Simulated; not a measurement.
A plane-wave DFT run (scalar-relativistic PAW potentials unless the input names others): input and command.

```yaml
crystal:
  lattice:
    - [3.1385264252, 0.0, -0.2353894819]
    - [0.0, 3.1385264252, 0.0]
    - [-0.3316767555, 0.0, 4.4223567397]
  atoms:
    - { symbol: Al, position: [0.5, 0.5, 0.5] }
    - { symbol: Ga, position: [0.0, 0.0, 0.0] }
    - { symbol: "N", position: [0.5, 0.0, 0.7390831718] }
    - { symbol: "N", position: [0.0, 0.5, 0.2609168282] }
basis:
  ecutwfc: 500
kpoints:
  mp_grid: { grid: [8, 8, 6] }
hamiltonian:
  xc: r2scan
scf:
  occupations: { method: fixed }
  max_iter: 50
output:
  forces: true
  eigenvalues: true
  stress: true
```

```bash
dft run input.yaml --threads 1 --pin off --max-ram 2560MiB --backend cpu --events-out ev --progress --plain --runs-dir out
```

Abridged log:
```
Basis set: ecut = 500 eV, 1087 PW (Γ), exchange–correlation on 96×96×144 points (64 copies of the dense FFT grid, shifted against one another)
Bands: 17, of which v1, the nominal top of the filled ones, is band 13 counted from 1 (12 counted from 0)
Symmetry: 2 space group operations
k-points: 130 of 384 (time reversal used)
SCF iter   1: F=—  HF=-5104.031516 eV  |F-HF|=—  |Δ(HF+E_count)|=         —  Δρ=1.01e-2  dr2=2.86e-2  dr2_τ=2.68e-1  ethr=1.77e-3  ⟨swp⟩=4.8  Hψ=9773  notcnv=0  defer=249
SCF iter   2: F=—  HF=-5104.133335 eV  |F-HF|=—  |Δ(HF+E_count)|=   1.02e-1  Δρ=4.51e-3  dr2=4.62e-3  dr2_τ=2.26e-4  ethr=1.10e-4  ⟨swp⟩=2.9  Hψ=5405  notcnv=0  defer=260
SCF iter   3: F=—  HF=-5104.133211 eV  |F-HF|=—  |Δ(HF+E_count)|=   1.24e-4  Δρ=2.66e-3  dr2=1.12e-3  dr2_τ=5.60e-5  ethr=1.78e-5  ⟨swp⟩=2.0  Hψ=3902  notcnv=0  defer=260
SCF iter   4: F=—  HF=-5104.133213 eV  |F-HF|=—  |Δ(HF+E_count)|=   1.34e-6  Δρ=5.77e-4  dr2=1.69e-4  dr2_τ=4.70e-5  ethr=4.29e-6  ⟨swp⟩=2.0  Hψ=3916  notcnv=0  defer=260
SCF iter   5: F=—  HF=-5104.133170 eV  |F-HF|=—  |Δ(HF+E_count)|=   4.31e-5  Δρ=1.30e-4  dr2=7.18e-6  dr2_τ=4.79e-7  ethr=6.49e-7  ⟨swp⟩=2.3  Hψ=4056  notcnv=0  defer=228
SCF iter   6: F=—  HF=-5104.133169 eV  |F-HF|=—  |Δ(HF+E_count)|=   4.62e-7  Δρ=6.12e-5  dr2=1.53e-6  dr2_τ=1.00e-7  ethr=2.76e-8  ⟨swp⟩=2.0  Hψ=3442  notcnv=0
SCF iter   7: F=—  HF=-5104.133169 eV  |F-HF|=—  |Δ(HF+E_count)|=   1.11e-7  Δρ=2.37e-5  dr2=2.35e-7  dr2_τ=4.02e-9  ethr=5.87e-9  ⟨swp⟩=2.4  Hψ=3187  notcnv=0
SCF iter   8: F=-5104.133169 eV  HF=-5104.133169 eV  |F-HF|=1.12e-8  |Δ(HF+E_count)|=   2.93e-8  Δρ=6.60e-6  dr2=1.89e-8  dr2_τ=9.12e-10  ethr=3.85e-10  ⟨swp⟩=5.4  Hψ=9880  notcnv=0
SCF 1 converged in 8 iterations: F = -5104.133169 eV  dr2 = 1.89e-8
SCF converged after 8 iterations
Free energy (F): -5104.133169 eV
Harris-Foulkes:  -5104.133169 eV  (|F-HF|=1.12e-8)
Internal energy: -5104.133169 eV  (E = F + TS)
E sigma→0 (E₀):  -5104.133169 eV
Fermi energy:    8.429292 eV
--- Forces (eV/Å), atoms counted from 1 ---
  atom   1  Al     1.50078801     0.00000000     0.63599542
  atom   2  Ga     1.48043541     0.00000000     0.79286769
  atom   3  N     -1.32421854     0.00000000    -0.78308591
  atom   4  N     -1.65706060     0.00000000    -0.64578042
--- Stress (GPa, compression-positive) ---
        9.339922       0.000000      33.304542
        0.000000       1.766186       0.000000
       33.304434       0.000000       6.838682
  P = ⅓ Tr σ = 5.9816 GPa (59.816 kbar)
```

One setting here is unusual or wrong in general: fixed occupations typed without regard to the gap (scf.occupations: {"method": "gaussian", "width": 0.05} → {"method": "fixed"}). For this cell it did little harm to the result: the run converged in 8 SCF iterations (reference: 8) with an energy at zero smearing within 0.01 meV/atom of the reference's, pressure 5.98 GPa, largest force 1.778 eV/Å, gap on the mesh 2.80 eV. A reference run from the same start on usual settings converged with pressure 5.98 GPa, largest force 1.778 eV/Å, gap on the mesh 2.80 eV.

Time: 50 s on 1 thread of Intel(R) Xeon(R) Processor @ 2.50GHz (Skylake/Cascade Lake) (shared host), peak memory 0.52 GiB.